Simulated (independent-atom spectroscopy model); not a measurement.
# SrMg₂As₂: electron backscattering and penetration

Material: SrMg₂As₂, density 3.793 g/cm³ (from a DFT-relaxed cell). Simulated by single-scattering Monte Carlo in a thick homogeneous target (6000 tracks per energy, so values carry statistical noise): Dirac partial-wave elastic cross sections of free atoms and continuous slowing down by the Joy-Luo formula, without straggling or secondary electrons. Tracks are followed down to 3 % of the beam energy or 100 eV, whichever is larger.

Beam tilt 45° from the normal.

| beam (keV) | backscatter coefficient | mean exit energy / beam energy | depth holding 99 % of tracks (nm) | median deposition depth (nm) | radius holding 90 % of exits (nm) |
| --- | --- | --- | --- | --- | --- |
| 7 | 0.41 | 0.71 | 410 | 110 | 260 |
| 15 | 0.42 | 0.74 | 1400 | 410 | 890 |
| 25 | 0.41 | 0.75 | 3300 | 970 | 2100 |

Run: 1.4 s of CPU time on 1 thread of Intel(R) Xeon(R) Processor @ 2.60GHz (shared host), peak memory 0.87 GiB.
